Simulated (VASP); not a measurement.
A run of VASP 6.6.1 is set up as follows.

File INCAR:

```
  PREC = Accurate
  ENCUT = 520
  EDIFF = 1E-6
  ISMEAR = 0
  SIGMA = 0.1
  LREAL = False
  LASPH = True
  NELM = 100
  ALGO = Normal
  ISIF = 2
  LWAVE = False
  LCHARG = True
  GGA = PE
  LELF = True
  LVHAR = True
  NBANDS = 17
```

The input KPOINTS:

```
Automatic mesh
0
Gamma
  6 6 6
```

POSCAR

```
GeS
1.0
    0.0000000000      3.0442689269      3.0442689269
    3.0442689269      0.0000000000      3.0442689269
    3.0442689269      3.0442689269      0.0000000000
Ge S
1 1
Direct
    0.0000000000      0.0000000000      0.0000000000
    0.7500000000      0.7500000000      0.7500000000
```

Potentials or basis: VASP PAW PBE potentials, release 64 (Ge_d, S).

Command:

```sh
$ cat potpaw_PBE.64/Ge_d/POTCAR potpaw_PBE.64/S/POTCAR > POTCAR
$ mpirun -np 1 vasp_std > vasp.out
```

What does it give for the pressure?

0.2 GPa.

Predict the band gap on the k mesh.

0.26 eV, indirect (least direct gap 0.91 eV).

A k mesh can miss the band edges.

Time and hardware: the PBE single point behind this (2 atoms in its input) needed 6.8 s (wall time) on one MPI rank of Intel Xeon 6975P-C (Granite Rapids). The host was shared with other jobs.
